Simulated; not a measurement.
The system is TiSeS.

```
Se Ti S
1.0
     3.48827    0.00000    0.00000
    -1.74413    3.02093    0.00000
     0.00000    0.00000    6.18189
Se Ti S
1 1 1
Direct
  0.66667 0.33333 0.24321
  0.33333 0.66667 0.98598
  0.00000 0.00000 0.77081
```

The cell comes from a database or a generator and needn't be the stable form of this composition.

Base run:

```yaml
Program: an electronic-structure code
Functional: r2SCAN
Potentials_or_basis: built-in PAW
Cutoff: "500 eV (not typed: the program's choice for these potentials)"
k_mesh: 9 × 9 × 5
Occupations: fermi-dirac, width 0.05 eV
Spin: no spin polarisation
```

Its results: band gap on the k mesh none (metal or under the smearing width); pressure 0.0 GPa; largest force 0.023 eV/Å.

**Question.** The run is repeated on the same cell with these changes: functional from r2SCAN to LDA; cutoff from 500 eV (not typed: the program's choice for these potentials) to 420 eV (not typed: the program's choice for these potentials). What comes out?

**Answer.** Band gap on the k mesh none (metal or under the smearing width); pressure -5.2 GPa; largest force 0.320 eV/Å.

Caveats: the PAW data sets come from PBE, with cores solved anew for the run's functional, which leaves a small shift of forces and pressure.

Wall time of the runs with 3 atoms in the input: LDA band structure, 28 s; r2SCAN band structure, 42 s. They ran on 2 threads of AMD EPYC (Zen 3). Launch command: `dft run input.yaml --threads 2 --pin off --max-ram 5632MiB --backend cpu --events-out ev --progress --plain --runs-dir out`. Each time covers all that its run computed. The hosts were shared with other jobs. The program was a development build.
